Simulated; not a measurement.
All numbers below come from an electronic-structure code, DFT PBE, scalar-relativistic, plane waves, PAW. All cells share a 420 eV cutoff and Γ-centred k meshes spaced at most about 0.3 Å⁻¹ (about 0.25 or finer for metals, 2π included). No spin polarisation.

All energies are static (0 K, no zero-point motion).

Compare these two cells of Mo₃Os, each relaxed at this level.

A.

```cif
data_structure
_symmetry_space_group_name_H-M 'Fm-3m'
_symmetry_Int_Tables_number 225
_cell_length_a 6.2773
_cell_length_b 6.2773
_cell_length_c 6.2773
_cell_angle_alpha 90.000
_cell_angle_beta 90.000
_cell_angle_gamma 90.000
_cell_volume 247.35
loop_
_atom_site_label
_atom_site_type_symbol
_atom_site_symmetry_multiplicity
_atom_site_Wyckoff_symbol
_atom_site_fract_x
_atom_site_fract_y
_atom_site_fract_z
_atom_site_occupancy
Mo1 Mo 8 c 0.25000 0.75000 0.75000 1
Mo2 Mo 4 b 0.50000 0.00000 0.00000 1
Os1 Os 4 a 0.00000 0.00000 0.00000 1
```

B.

```cif
data_structure
_symmetry_space_group_name_H-M 'Pm-3n'
_symmetry_Int_Tables_number 223
_cell_length_a 4.9898
_cell_length_b 4.9898
_cell_length_c 4.9898
_cell_angle_alpha 90.000
_cell_angle_beta 90.000
_cell_angle_gamma 90.000
_cell_volume 124.24
loop_
_atom_site_label
_atom_site_type_symbol
_atom_site_symmetry_multiplicity
_atom_site_Wyckoff_symbol
_atom_site_fract_x
_atom_site_fract_y
_atom_site_fract_z
_atom_site_occupancy
Mo1 Mo 6 c 0.25000 0.00000 0.50000 1
Os1 Os 2 a 0.00000 0.00000 0.00000 1
```

Question: Which form is favoured at zero pressure, and by what margin per atom?

Answer: B is lower, by 141 meV/atom. A has the BiF3 (D0_3) type, space group Fm-3m (No. 225), 15.5 Å³/atom and no gap on its mesh; B has the A15 type, space group Pm-3n (No. 223), 15.5 Å³/atom and no gap. Counting all near atoms (those within 1.25 times the shortest distance at each site; a plus sign parts nearer from farther groups), A has Mo 8+6, Os 8+6 and B has Mo 2+12, Os 12. Origin: A, invented; B, reached from a cell as deposited in COD, among other starts.

These runs have no spin–orbit coupling, which can matter for Os. Cells relaxed within their symmetry can be saddle points.
